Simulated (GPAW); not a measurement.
# GaN (F-43m) in GPAW: a series of runs

One crystal, GaN, is run at these levels: BLYP, PBE, OLYP; tasks: equation of state, band structure, G0W0 quasiparticle levels.

Everything below comes from runs of GPAW 26.7.0. Logs are shortened: lines on timing, memory, paths and dates and some standing lists are left out, and cuts for length are marked. The log counts tension as positive stress, the text compression.

**Measured values to compare with.**

A printed reference work, textbook reports, for a bulk crystal of GaN at 0 K: band gap 3.299 eV (direct).

The results are compared with them further down.

## 1. The crystal as given

Symmetry: F-43m, No. 216, cubic system. Conventional cell: a = 4.507 Å, b = 4.507 Å, c = 4.507 Å, α = 90.00°, β = 90.00°, γ = 90.00°. Around Ga (site symmetry -43m) lie 4 N at 1.95 Å. Around N (site symmetry -43m) lie 4 Ga at 1.95 Å.

The cell is a database's computed one.

## 2. Equation of state, BLYP

run.py reads:

```python
from ase import Atoms
from ase.eos import EquationOfState
from ase.io import Trajectory
from ase.units import GPa
from gpaw import GPAW, PW, setup_paths

setup_paths.insert(0, '.')

atoms = Atoms(['Ga', 'N'],
              cell=[[0.0, 2.2535006075, 2.2535006075],
                    [2.2535006075, 0.0, 2.2535006075],
                    [2.2535006075, 2.2535006075, 0.0]],
              scaled_positions=[[0.0, 0.0, 0.0],
                                [0.25, 0.25, 0.25]],
              pbc=True)

traj = Trajectory('eos.traj', 'w')
volumes, energies = [], []
for x in [0.94, 0.96, 0.98, 1.0, 1.02, 1.04, 1.06]:
    a = atoms.copy()
    a.set_cell(atoms.cell * x**(1 / 3), scale_atoms=True)
    calc = GPAW(mode=PW(800),
                xc='BLYP',
                kpts={'size': (10, 10, 10), 'gamma': True},
                occupations={'name': 'fermi-dirac', 'width': 0.05},
                nbands=11,
                convergence={'density': 1e-05, 'energy': 1e-05},
                eigensolver='davidson',
                maxiter=150,
                txt=f'eos-{x:.2f}.txt')
    a.calc = calc
    energies.append(a.get_potential_energy(force_consistent=True))
    volumes.append(a.get_volume())
    p = -a.get_stress()[:3].mean() / GPa
    calc.write(f'eos-{x:.2f}.gpw')
    traj.write(a)
    print(f'{x:.2f} {volumes[-1]:10.4f} A^3 {energies[-1]:14.6f} eV {p:9.3f} GPa', flush=True)

v0, e0, B = EquationOfState(volumes, energies, eos='birchmurnaghan').fit()
print(f'V0 = {v0:.4f} A^3, E0 = {e0:.6f} eV, B0 = {B / GPa:.2f} GPa')
```

Potentials or basis: PAW data sets generated in the run's folder for this functional, pw.

Run with:

```bash
gpaw-setup -f BLYP Ga N
OMP_NUM_THREADS=1 python run.py
```

Log:

```text
__  _  _
 | _ |_)|_||  |
 |__||  | ||/\| - 26.7.0

Input parameters:
  mode=PW(ecut=800.0),
  convergence={'density': 1e-05, 'energy': 1e-05},
  eigensolver=Davidson(niter=2),
  kpts=MonkhorstPack(size=(10, 10, 10), gamma=True),
  maxiter=150,
  nbands=11,
  occupations=Occupations(name='fermi-dirac', width=0.05),
  xc=XC(name='BLYP')

Diagonalizing LCAO Hamiltonian
Converting LCAO to pw mode

           N
       Ga

Atoms  # Å, Bohr magnetons
|   | symbol |        x |        y |        z |    initial magnetic moments |
|---|--------|----------|----------|----------|-----------------------------|
| 0 |     Ga | 0.000000 | 0.000000 | 0.000000 | ( 0.0000,  0.0000,  0.0000) |
| 1 |      N | 1.103749 | 1.103749 | 1.103749 | ( 0.0000,  0.0000,  0.0000) |

Unit cell  # Å
| periodic |        x |        y |        z |  lengths |    angles |
|----------|----------|----------|----------|----------|-----------|
|      yes | 0.000000 | 2.207498 | 2.207498 | 3.121873 | 60.000000 |
|      yes | 2.207498 | 0.000000 | 2.207498 | 3.121873 | 60.000000 |
|      yes | 2.207498 | 2.207498 | 0.000000 | 3.121873 | 60.000000 |

Number of symmetries: 24
Symmetry operations  # r_c * U_cc + t_c -> r_c
|    | kind |            matrix            |
|----|------|------------------------------|
|  0 |  E   |  1, 0, 0,  0, 1, 0,  0, 0, 1 |
|  1 |  σ   |  1, 0, 0,  0, 0, 1,  0, 1, 0 |
|  2 |  σ   |  1, 0,-1,  0, 1,-1,  0, 0,-1 |
|  3 |  C3  |  1, 0,-1,  0, 0,-1,  0, 1,-1 |
|  4 |  C3  |  1,-1, 0,  0,-1, 1,  0,-1, 0 |
|  5 |  σ   |  1,-1, 0,  0,-1, 0,  0,-1, 1 |
|  6 |  σ   |  0, 1, 0,  1, 0, 0,  0, 0, 1 |
|  7 |  C3  |  0, 1, 0,  0, 0, 1,  1, 0, 0 |
|  8 |  C2  |  0, 1,-1,  1, 0,-1,  0, 0,-1 |
|  9 |  S4  |  0, 1,-1,  0, 0,-1,  1, 0,-1 |
| 10 |  C3  |  0, 0, 1,  1, 0, 0,  0, 1, 0 |
| 11 |  σ   |  0, 0, 1,  0, 1, 0,  1, 0, 0 |
| 12 |  S4  |  0, 0,-1,  1, 0,-1,  0, 1,-1 |
| 13 |  C3  |  0, 0,-1,  0, 1,-1,  1, 0,-1 |
| 14 |  S4  |  0,-1, 1,  1,-1, 0,  0,-1, 0 |
| 15 |  C2  |  0,-1, 1,  0,-1, 0,  1,-1, 0 |
| 16 |  C3  |  0,-1, 0,  1,-1, 0,  0,-1, 1 |
| 17 |  S4  |  0,-1, 0,  0,-1, 1,  1,-1, 0 |
| 18 |  S4  | -1, 1, 0, -1, 0, 1, -1, 0, 0 |
| 19 |  C3  | -1, 1, 0, -1, 0, 0, -1, 0, 1 |
| 20 |  C3  | -1, 0, 1, -1, 1, 0, -1, 0, 0 |
| 21 |  S4  | -1, 0, 1, -1, 0, 0, -1, 1, 0 |
| 22 |  σ   | -1, 0, 0, -1, 1, 0, -1, 0, 1 |
| 23 |  C2  | -1, 0, 0, -1, 0, 1, -1, 1, 0 |

BZ-sampling:
  Number of BZ points: 1000
  Number of IBZ points: 47

  Monkhorst-Pack size: [10, 10, 10]
  Monkhorst-Pack shift: [0.05, 0.05, 0.05]

K-points  # in reciprocal-cell coordinates
|     |                                coordinates |     weight |
|-----|--------------------------------------------|------------|
|   0 | (  0.00000000,   0.00000000,   0.00000000) | 0.00100000 |
|   1 | (  0.10000000,   0.10000000,   0.00000000) | 0.00600000 |
|   2 | (  0.10000000,   0.10000000,   0.10000000) | 0.00800000 |
|   3 | (  0.20000000,   0.10000000,   0.10000000) | 0.01200000 |
|   4 | (  0.20000000,   0.20000000,   0.00000000) | 0.00600000 |
|   5 | (  0.20000000,   0.20000000,   0.10000000) | 0.02400000 |
|   6 | (  0.20000000,   0.20000000,   0.20000000) | 0.00800000 |
|   7 | (  0.30000000,   0.20000000,   0.10000000) | 0.02400000 |
|   8 | (  0.30000000,   0.20000000,   0.20000000) | 0.02400000 |
|   9 | (  0.30000000,   0.30000000,   0.00000000) | 0.00600000 |
| ... |                                            |            |
|  46 | (  0.50000000,   0.50000000,   0.50000000) | 0.00400000 |

Plane wave coefficients: 1117
Cutoff: 800.0 eV

Spin-components: 1 (collinear spins)
Bands:           11
Projectors:      10
Spin-degeneracy: 2
Datatype:        complex128

Parallelization:
  kpt:    1
  domain: 1
  band:   1

Density:
  Valence electrons: 8.0
  Components: 1
  Grid points: [21 21 21]
  Charge: 0.0  # |e|

Potential:
  Grid points: [21 21 21]

species:
  Ga:
    name:    Gallium
    Z:       31.0
    valence: 3
    core:    28
    charge:  0.0  # [|e|]
    compensation charges:
      type: gauss
      rc: 0.37  # [Å]
      lmax: 2
    cutoffs:
      filter: 2.06  # [Å]
      core: 4.17  # [Å]
    projectors
    | kind |    occ | energy [eV] | rcut [Å] |
    |------|--------|-------------|----------|
    |   4s |  2.000 |      -8.903 |    1.164 |
    |   4p |  1.000 |      -2.515 |    1.164 |
    |    s |        |      18.309 |    1.164 |
    |    p |        |      24.697 |    1.164 |
    |    d |        |       0.000 |    1.164 |

    Using partial waves for Ga as LCAO basis

  N:
    name:    Nitrogen
    Z:       7.0
    valence: 5
    core:    2
    charge:  0.0  # [|e|]
    compensation charges:
      type: gauss
      rc: 0.18  # [Å]
      lmax: 2
    cutoffs:
      filter: 1.11  # [Å]
      core: 0.96  # [Å]
    projectors
    | kind |    occ | energy [eV] | rcut [Å] |
    |------|--------|-------------|----------|
    |   2s |  2.000 |     -18.447 |    0.603 |
    |   2p |  3.000 |      -7.063 |    0.529 |
    |    s |        |       8.764 |    0.603 |
    |    p |        |      20.148 |    0.529 |
    |    d |        |       0.000 |    0.577 |

    Using partial waves for N as LCAO basis

Reference energy: -54378.754124  # eV

eigensolver:
  Davidson
  Converge bands: occupied
  niter=2

density mixing:
  MSR1-Mixer
  Pratt-step length: 0.05
  Maximum mixing coefficient: 0.75
  Old densities: 10
  SVD Regularization: 0.005
  Good broyden scale: 1.0
  Trust region scale: 1.0
  Backstep threshold: 4.0
  History deletion threshold: 6.0
  Fourier metric: weight=20.0, sigma=0.015

occupation numbers:
  Fermi-Dirac:
    width: 0.0500  # eV

poisson solver:
  ecut: 6400.0  # eV

xc functional:
  name: BLYP with 2 nearest neighbor stencil

convergence criteria:
- Maximum integral of absolute [dens]ity change: 1e-05 electrons / valence electron
- Maximum [total energy] change in last 3 cyles: 1e-05 eV / valence electron
- Maximum integral of absolute [eigenst]ate change: 4e-08 eV^2 / valence electron
maximum number of iterations: 150

SCF iterations
|iter     | |      energy | eigst |  dens |
|---------|-|-------------|-------|-------|
|iter:   1| |  -12.959334 | -0.11 |       |
|iter:   2| |  -12.362267 | -2.03 | -0.53 |
|iter:   3| |  -10.698027 | -0.61 | -0.59 |
|iter:   4| |  -10.686714 | -2.65 | -1.30 |
|iter:   5| |  -10.683635 | -3.05 | -1.55 |
|iter:   6| |  -10.683320 | -4.40 | -2.59 |
|iter:   7| |  -10.683326 | -5.49 | -3.14 |
|iter:   8| |  -10.683325c| -7.32 | -3.84 |
|iter:   9| |  -10.683325c| -8.46c| -4.70 |
|iter:  10| |  -10.683325c| -9.43c| -5.28c|

Converged in 10 steps
Energy contributions relative to reference atoms: (reference = -54378.754124)

Energy contributions:
  Kinetic:          48.339050
  Coulomb:         -41.877501
  Zero:              0.161561
  External:          0.000000
  Xc:              -17.306435
  Entropy:          -0.000000
  Spinorbit:         0.000000
  ----------------------------
  Free energy:     -10.683325
  Extrapolated:    -10.683325

dipole moment: (-12.389532, -12.389532, -12.389532)  # |e|*Ang

Fermi level: 8.441
Eigenvalues  # (at kpt = [0.000, 0.000, 0.000])
| band index |      eig [eV] | occ [0-2] |
|------------|---------------|-----------|
|          0 |        -8.772 |     2.000 |
|          1 |         7.546 |     2.000 |
|          2 |         7.546 |     2.000 |
|          3 |         7.546 |     2.000 |
|          4 |         9.952 |     0.000 |
|          5 |        18.387 |     0.000 |
|          6 |        18.387 |     0.000 |
|          7 |        18.387 |     0.000 |
|          8 |        26.337 |     0.000 |
|          9 |        26.506 |     0.000 |
|         10 |        26.598 |     0.000 |

Gap: 2.407 eV
Transition (v -> c):
  (s=0, k=0, n=3, [0.00, 0.00, 0.00]) -> (s=0, k=0, n=4, [0.00, 0.00, 0.00])
No difference between direct/indirect transitions

Stress tensor  # eV/Ang^3
|         x |         y |         z |
|-----------|-----------|-----------|
| -0.215182 |  0.000000 | -0.000000 |
|  0.000000 | -0.215182 | -0.000000 |
| -0.000000 | -0.000000 | -0.215182 |

# Writing to eos-0.94.gpw (mode='')
```

It took 70 s on 1 thread of Arm Neoverse V2, shared host; peak memory 0.22 GiB.

What came out:

```
Equilibrium volume : 12.50 Å³/atom (rough: see the caveat)
Bulk modulus       : 161 GPa (rough)
```

Energy against volume, from the lowest point:
```
volume (Å³/atom)  energy (meV/atom)
          10.757             159.05
          10.986             113.47
          11.215              76.77
          11.444              47.85
          11.673              25.93
          11.902               9.85
          12.131               0.00
```

Caveat: the data sets keep Ga 3d, Li 1s and Be 1s frozen, and some such compounds lay over 1.5 % in volume off other programs; the minimum lies near or beyond the end of the volumes run.

## 3. Equation of state, PBE

run.py reads:

```python
from ase.eos import EquationOfState
from ase.io import Trajectory
from ase.spacegroup import crystal
from ase.units import GPa
from gpaw import GPAW, PW, setup_paths

setup_paths.insert(0, '.')

# Ga 4a
# N 4d
atoms = crystal(['Ga', 'N'],
                basis=[[0.0, 0.0, 0.0],
                       [0.25, 0.25, 0.75]],
                spacegroup=216, setting=1,  # F-43m
                cellpar=[4.50700122, 4.50700122, 4.50700122, 90.0, 90.0, 90.0],
                primitive_cell=True)

traj = Trajectory('eos.traj', 'w')
volumes, energies = [], []
for x in [0.94, 0.96, 0.98, 1.0, 1.02, 1.04, 1.06]:
    a = atoms.copy()
    a.set_cell(atoms.cell * x**(1 / 3), scale_atoms=True)
    calc = GPAW(mode=PW(800),
                xc='PBE',
                kpts={'size': (10, 10, 10), 'gamma': True},
                occupations={'name': 'fermi-dirac', 'width': 0.05},
                setups={'Ga': 'jth', 'N': 'jth'},
                nbands=-7,
                convergence={'density': 1e-05, 'energy': 1e-05},
                maxiter=150,
                txt=f'eos-{x:.2f}.txt')
    a.calc = calc
    energies.append(a.get_potential_energy(force_consistent=True))
    volumes.append(a.get_volume())
    p = -a.get_stress()[:3].mean() / GPa
    calc.write(f'eos-{x:.2f}.gpw')
    traj.write(a)
    print(f'{x:.2f} {volumes[-1]:10.4f} A^3 {energies[-1]:14.6f} eV {p:9.3f} GPa', flush=True)

v0, e0, B = EquationOfState(volumes, energies, eos='birchmurnaghan').fit()
print(f'V0 = {v0:.4f} A^3, E0 = {e0:.6f} eV, B0 = {B / GPa:.2f} GPa')
```

Potentials or basis: JTH PAW 2.0, PBE, pw.

Run with:

```bash
OMP_NUM_THREADS=1 python run.py
```

It took 1.9 min on 1 thread of Arm Neoverse V2, shared host; peak memory 0.26 GiB.

It converged, with:

| Item | Value |
| --- | --- |
| Equilibrium volume | 11.80 Å³/atom |
| Bulk modulus | 172 GPa |
| Pressure derivative of the bulk modulus | 4.4 (rough: it moves with the points fitted) |

Energy against volume, from the lowest point:
```csv
volume (Å³/atom),energy (meV/atom)
10.757,57.73
10.986,33.96
11.215,16.41
11.444,5.44
11.673,0.53
11.902,0.00
12.131,4.27
```

Caveat: the program truncates these outside data sets.

## 4. Band structure, OLYP, spin-orbit coupling, no magnetisation

run.py reads:

```python
import numpy as np
from ase import Atoms
from ase.dft.bandgap import bandgap
from ase.io import write
from ase.units import GPa
from gpaw import GPAW, PW, setup_paths
from gpaw.spinorbit import soc_eigenstates

setup_paths.insert(0, '.')

atoms = Atoms(['Ga', 'N'],
              cell=[[0.0, 2.2535006075, 2.2535006075],
                    [2.2535006075, 0.0, 2.2535006075],
                    [2.2535006075, 2.2535006075, 0.0]],
              scaled_positions=[[0.0, 0.0, 0.0],
                                [0.25, 0.25, 0.25]],
              pbc=True)

calc = GPAW(mode=PW(800),
            xc='GGA_X_OPTX+GGA_C_LYP',
            kpts={'size': (10, 10, 10), 'gamma': True},
            occupations={'name': 'fermi-dirac', 'width': 0.05},
            nbands=11,
            convergence={'density': 1e-05, 'energy': 1e-05},
            eigensolver='davidson',
            maxiter=150,
            txt='gpaw.txt')
atoms.calc = calc
energy = atoms.get_potential_energy()
forces = atoms.get_forces()
stress = atoms.get_stress()
calc.write('gs.gpw')
write('result.traj', atoms)
print(f'Energy: {energy:.6f} eV')
print('Forces (eV/A):')
print(forces.round(4))
print('Stress (GPa):', (stress / GPa).round(3))
print('Fermi level:', round(calc.get_fermi_level(), 4), 'eV')
print(f'Gap: {bandgap(calc)[0]:.4f} eV, direct: {bandgap(calc, direct=True)[0]:.4f} eV')

path = atoms.cell.bandpath('GXWKGLUWLK,UX', npoints=80, eps=1e-4)
bs_calc = calc.fixed_density(kpts=path, symmetry='off', nbands=19,
                             convergence={'bands': 'CBM+6.0', 'eigenstates': 1e-6}, txt='bands.txt')
bs = bs_calc.band_structure()
bs.write('bs.json')
print(f'Gap on the path: {bandgap(bs_calc)[0]:.4f} eV')

soc = soc_eigenstates(bs_calc, theta=90, phi=0)
np.savetxt('soc_bands.dat', soc.eigenvalues(), fmt='%.4f')
mesh = soc_eigenstates('gs.gpw', theta=90, phi=0)
np.savetxt('soc_mesh.dat', mesh.eigenvalues(), fmt='%.4f')
print('Fermi level with spin-orbit coupling:', round(mesh.fermi_level, 4), 'eV')
```

Potentials or basis: PAW data sets generated in the run's folder for this functional, pw.

Run with:

```bash
gpaw-setup -f GGA_X_OPTX+GGA_C_LYP Ga N
OMP_NUM_THREADS=1 python run.py
```

Run time: 24 s. Hardware: 1 thread of Arm Neoverse V2, shared host; peak memory 0.25 GiB.

It converged, with:

```yaml
Free_energy: -10.9472 eV
Pressure: 13.3 GPa
Band_gap_on_the_k_mesh: 1.98 eV, direct
Band_gap_along_the_path: 1.98 eV, direct
```

Levels at the corners of the path, in eV from the valence-band top:
```tsv
point	band 6	band 7	band 8	band 9	band 10	band 11
Γ	0.00	0.00	0.00	1.98	1.98	10.36
X	-2.63	-2.59	-2.59	3.60	3.60	6.99
W	-3.68	-3.51	-3.46	6.48	6.49	8.67
K	-4.14	-2.11	-2.10	5.27	5.27	8.16
Γ	0.00	0.00	0.00	1.98	1.98	10.36
L	-0.96	-0.92	-0.92	4.95	4.95	9.05
U	-4.14	-2.11	-2.10	5.27	5.27	8.16
W	-3.68	-3.51	-3.46	6.48	6.49	8.67
L	-0.96	-0.92	-0.92	4.95	4.95	9.05
K	-4.14	-2.11	-2.10	5.27	5.27	8.16
U	-4.14	-2.11	-2.10	5.27	5.27	8.16
X	-2.63	-2.59	-2.59	3.60	3.60	6.99
```

Caveat: the data sets keep Ga 3d, Li 1s and Be 1s frozen, and some such compounds lay over 1.5 % in volume off other programs; spin-orbit coupling was added after a scalar SCF, so levels and gaps hold it while energy, forces, pressure and moments don't; this program's spin-orbit splittings come out too wide for heavy elements.

(Continued in part 2 of 2.)
